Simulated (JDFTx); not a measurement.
# VRu (P1) in JDFTx: single point with PBE

Aim: the single point of VRu with PBE.

All numbers are computed with JDFTx 1.7.0 (patched build); they aren't measurements. Logs are shortened: lines on timing, memory, paths and dates and some standing lists are left out, and cuts for length are marked. The log counts tension as positive stress, the text compression.

### 1 The cell of the first run

The typed cell holds 2 atoms: a = 2.944 Å, b = 2.944 Å, c = 3.126 Å, α = 90.00°, β = 90.00°, γ = 90.00°.

### 2 Single point, PBE, collinear spin, ferromagnetic start (atoms moved at random, drawn with an rms of 0.05 Å)

File VRu.in:

```
lattice \
    5.5633537109     0.0000000000     0.0000000000 \
    0.0000000000     5.5633537109     0.0000000000 \
    0.0000000000     0.0000000000     5.9072838656
coords-type Lattice
ion Ru     0.0109610000    -0.0018160000    -0.0017450000 1
ion V      0.4930790000     0.4652570000     0.5069460000 1

ion-species pseudo/Ru.upf
ion-species pseudo/V.upf
elec-cutoff 42 336
elec-ex-corr gga-PBE
kpoint-folding 9 9 9
elec-smearing Fermi 0.0018374661
elec-n-bands 23
spintype z-spin
initial-magnetic-moments Ru 1 V 2
elec-initial-magnetization 3 no
electronic-SCF nIterations 100 energyDiffThreshold 1e-09
electronic-minimize nIterations 30 energyDiffThreshold 1e-7
converge-empty-states yes
forces-output-coords Cartesian

dump-name run.$VAR
dump End Ecomponents EigStats BandEigs Kpoints Forces Stress
```

Potentials or basis: PseudoDojo-SR-PBE-0.5-standard.

Command:

```console
> jdftx -c 1 -i VRu.in -o VRu.out
```

Output:

```text
*************** JDFTx 1.7.0 (patched build) ***************

Input parsed successfully to the following command list (including defaults):
[... the input with its defaults ...]

---------- Setting up symmetries ----------

Found 16 point-group symmetries of the bravais lattice
Found 1 space-group symmetries with basis
Applied RMS atom displacement 0 bohrs to make symmetries exact.

---------- Initializing the Grid ----------
R =
[      5.56335            0            0  ]
[            0      5.56335            0  ]
[            0            0      5.90728  ]
unit cell volume = 182.836
G =
[    1.12939          0          0  ]
[          0    1.12939          0  ]
[          0          0    1.06363  ]
Minimum fftbox size, Smin = [  48  48  52  ]
Chosen fftbox size, S = [  48  48  54  ]

---------- Initializing tighter grid for wavefunction operations ----------
R =
[      5.56335            0            0  ]
[            0      5.56335            0  ]
[            0            0      5.90728  ]
unit cell volume = 182.836
G =
[    1.12939          0          0  ]
[          0    1.12939          0  ]
[          0          0    1.06363  ]
Minimum fftbox size, Smin = [  36  36  36  ]
Chosen fftbox size, S = [  36  36  36  ]

---------- Exchange Correlation functional ----------
Initalized PBE GGA exchange.
Initalized PBE GGA correlation.

---------- Setting up pseudopotentials ----------
Width of ionic core gaussian charges (only for fluid interactions / plotting) set to 0

Reading pseudopotential file 'pseudo/Ru.upf':
  'Ru' pseudopotential, 'PBE' functional
  Generated using ONCVPSP code by D. R. Hamann
  16 valence electrons, 4 orbitals, 6 projectors, 1001 radial grid points, with lMax = 2
    4S    l: 0   occupation:  2.0   eigenvalue: -2.806593
    4P    l: 1   occupation:  6.0   eigenvalue: -1.705763
    4D    l: 2   occupation:  7.0   eigenvalue: -0.191184
    5S    l: 0   occupation:  1.0   eigenvalue: -0.155807
  Core radius for overlap checks: 1.34 bohrs.

Reading pseudopotential file 'pseudo/V.upf':
  'V' pseudopotential, 'PBE' functional
  Generated using ONCVPSP code by D. R. Hamann
  13 valence electrons, 4 orbitals, 6 projectors, 1001 radial grid points, with lMax = 2
[... 31 lines left out ...]
V (M=2) pseudo-atom minority spin occupations:   s ( 1 0 )  p ( 3 )  d ( 1.5 )
	FillingsUpdate:  mu: +2.104058699  nElectrons: 29.000000  magneticMoment: [ Abs: 0.33689  Tot: +0.33677 ]
LCAOMinimize: Iter:   0  F: -152.1194373876990085  |grad|_K:  6.346e-03  alpha:  1.000e+00
	FillingsUpdate:  mu: +0.837936168  nElectrons: 29.000000  magneticMoment: [ Abs: 0.44274  Tot: +0.44273 ]
LCAOMinimize: Iter:   1  F: -165.0812385252432648  |grad|_K:  5.297e-03  alpha:  2.525e-01  linmin:  1.591e-01  cgtest: -3.639e-01
LCAOMinimize: 	Bad step direction: g.d > 0.
[... 34 lines of inner loops ...]
LCAOMinimize: Iter:  13  F: -166.6881578999215492  |grad|_K:  9.164e-07  alpha:  8.480e-01  linmin: -1.209e-03  cgtest:  9.458e-02
	FillingsUpdate:  mu: +0.792321559  nElectrons: 29.000000  magneticMoment: [ Abs: 0.68948  Tot: +0.63316 ]
LCAOMinimize: Iter:  14  F: -166.6881579517347234  |grad|_K:  1.414e-06  alpha:  3.191e-01  linmin:  4.952e-05  cgtest: -2.085e-03
LCAOMinimize: Converged (|Delta F|<1.000000e-06 for 2 iters).

-------- Electronic minimization -----------
Will mix electronic density at each iteration.
	FillingsUpdate:  mu: +0.792321559  nElectrons: 29.000000  magneticMoment: [ Abs: 0.68948  Tot: +0.63316 ]
	FillingsUpdate:  mu: +0.785905884  nElectrons: 29.000000  magneticMoment: [ Abs: 0.68948  Tot: +0.63316 ]
SCF: Cycle:  0   F: -166.739835816248529   dF: -5.168e-02   |Residual|: 1.263e-01   |deigs|: 1.470e-01
	FillingsUpdate:  mu: +0.766506689  nElectrons: 29.000000  magneticMoment: [ Abs: 0.62623  Tot: +0.54031 ]
SCF: Cycle:  1   F: -166.750933008741413   dF: -1.110e-02   |Residual|: 4.560e-02   |deigs|: 2.446e-02
	FillingsUpdate:  mu: +0.759302559  nElectrons: 29.000000  magneticMoment: [ Abs: 0.61353  Tot: +0.54232 ]
SCF: Cycle:  2   F: -166.716105206032182   dF: +3.483e-02   |Residual|: 1.119e-01   |deigs|: 1.070e-02
	FillingsUpdate:  mu: +0.763007952  nElectrons: 29.000000  magneticMoment: [ Abs: 0.60901  Tot: +0.53526 ]
SCF: Cycle:  3   F: -166.755428288109186   dF: -3.932e-02   |Residual|: 1.042e-02   |deigs|: 7.518e-03
	FillingsUpdate:  mu: +0.762897815  nElectrons: 29.000000  magneticMoment: [ Abs: 0.61412  Tot: +0.54826 ]
SCF: Cycle:  4   F: -166.755455900459026   dF: -2.761e-05   |Residual|: 2.641e-03   |deigs|: 3.718e-04
	FillingsUpdate:  mu: +0.762679910  nElectrons: 29.000000  magneticMoment: [ Abs: 0.62196  Tot: +0.55243 ]
SCF: Cycle:  5   F: -166.755460382403584   dF: -4.482e-06   |Residual|: 1.127e-03   |deigs|: 2.165e-04
	FillingsUpdate:  mu: +0.762630819  nElectrons: 29.000000  magneticMoment: [ Abs: 0.62655  Tot: +0.55545 ]
SCF: Cycle:  6   F: -166.755460936147813   dF: -5.537e-07   |Residual|: 8.074e-04   |deigs|: 5.850e-05
	FillingsUpdate:  mu: +0.762586480  nElectrons: 29.000000  magneticMoment: [ Abs: 0.63533  Tot: +0.56142 ]
SCF: Cycle:  7   F: -166.755461327527314   dF: -3.914e-07   |Residual|: 4.718e-04   |deigs|: 7.767e-05
	FillingsUpdate:  mu: +0.762588729  nElectrons: 29.000000  magneticMoment: [ Abs: 0.63949  Tot: +0.56421 ]
SCF: Cycle:  8   F: -166.755461472132993   dF: -1.446e-07   |Residual|: 2.924e-04   |deigs|: 3.969e-05
	FillingsUpdate:  mu: +0.762587452  nElectrons: 29.000000  magneticMoment: [ Abs: 0.64438  Tot: +0.56728 ]
SCF: Cycle:  9   F: -166.755461558978709   dF: -8.685e-08   |Residual|: 9.357e-05   |deigs|: 4.384e-05
	FillingsUpdate:  mu: +0.762584387  nElectrons: 29.000000  magneticMoment: [ Abs: 0.64655  Tot: +0.56870 ]
SCF: Cycle: 10   F: -166.755461569181591   dF: -1.020e-08   |Residual|: 2.378e-05   |deigs|: 1.905e-05
	FillingsUpdate:  mu: +0.762582607  nElectrons: 29.000000  magneticMoment: [ Abs: 0.64686  Tot: +0.56891 ]
SCF: Cycle: 11   F: -166.755461570886752   dF: -1.705e-09   |Residual|: 1.096e-05   |deigs|: 5.886e-06
	FillingsUpdate:  mu: +0.762582127  nElectrons: 29.000000  magneticMoment: [ Abs: 0.64686  Tot: +0.56891 ]
SCF: Cycle: 12   F: -166.755461571225965   dF: -3.392e-10   |Residual|: 4.844e-06   |deigs|: 7.207e-06
	FillingsUpdate:  mu: +0.762581836  nElectrons: 29.000000  magneticMoment: [ Abs: 0.64690  Tot: +0.56893 ]
SCF: Cycle: 13   F: -166.755461571275305   dF: -4.934e-11   |Residual|: 3.013e-06   |deigs|: 5.448e-06
SCF: Converged (|Delta E|<1.000000e-09 for 2 iters).

Setting wave functions to eigenvectors of Hamiltonian
Converging empty states (this may take a while): |deigs|: 5.714e-05

# Stress tensor in Cartesian coordinates [Eh/a0^3]:
[ -0.000157089 -1.01188e-05  3.96872e-06  ]
[ -1.01188e-05 -0.000143468  6.15377e-06  ]
[  3.96872e-06  6.15377e-06  4.27713e-05  ]

# Ionic positions in lattice coordinates:
ion Ru   0.010961000000000  -0.001816000000000  -0.001745000000000 1
ion V   0.493079000000000   0.465257000000000   0.506946000000000 1

# Forces in Cartesian coordinates:
force Ru  -0.002702412058702  -0.004789502421928   0.001107042306004 1
force V   0.002704918592975   0.004790543019120  -0.001110719162898 1

# Energy components:
   Eewald =     -135.5070487189656205
       EH =       28.9037559384365714
     Eloc =     -111.2132711971210597
      Enl =        8.4759475095824186
      Exc =      -28.5230415071564245
 Exc_core =        8.1504248510377710
       KE =       62.9586294232805557
-------------------------------------
     Etot =     -166.7546037009057613
       TS =        0.0008578703695335
-------------------------------------
        F =     -166.7554615712753048

IonicMinimize: Iter:   0  F: -166.755461571275305  |grad|_K:  3.240e-03
IonicMinimize: None of the convergence criteria satisfied after 0 iterations.

#--- Lowdin population analysis ---
# oxidation-state Ru -0.140
# magnetic-moments Ru -0.040
# oxidation-state V +0.379
# magnetic-moments V +0.604

Dumping 'run.eigStats' ...
	eMin: -1.925149 at state 365 ( [ +0.000000 +0.000000 +0.000000 ] spin -1 )
	HOMO: +0.762551 at state 299 ( [ +0.444444 +0.111111 -0.333333 ] spin 1 )
	mu  : +0.762583
	LUMO: +0.762615 at state 449 ( [ +0.111111 +0.444444 -0.222222 ] spin -1 )
	eMax: +1.399984 at state 366 ( [ +0.000000 +0.000000 +0.111111 ] spin -1 )
	HOMO-LUMO gap: +0.000064
	Optical gap  : +0.002530 at state 102 ( [ +0.111111 -0.333333 -0.222222 ] spin 1 )
Done!
```

Wall time 20 min (1 thread of AMD EPYC 7R13 (Zen 3), shared host); peak memory 1.6 GiB.

What came out:

| Quantity | Value |
| --- | --- |
| Free energy | -4537.6473 eV |
| Pressure | 2.5 GPa |
| Largest force | 0.289 eV/Å |
| Band gap on the k mesh | none (metal or under the smearing width) |
| Net moment | 0.57 μB per cell |
| Absolute moment | 0.65 μB per cell |
| Site moments | Ru -0.04; V +0.60 μB |

Forces on the atoms (eV/Å):
```
Ru  -0.139 -0.246  0.057
V    0.139  0.246 -0.057
```

Levels at points of the mesh, in eV from the Fermi level:
Spin up:
```tsv
k point	band 13	band 14	band 15	band 16	band 17	band 18
(0.00, 0.00, 0.00)	-2.18	-1.65	0.20	0.84	1.99	2.08
```
Spin down:
```csv
k point,band 11,band 12,band 13,band 14,band 15,band 16,band 17,band 18
"(0.00, 0.00, 0.00)",-5.40,-2.11,-2.02,-1.52,0.56,1.15,2.39,2.52
```
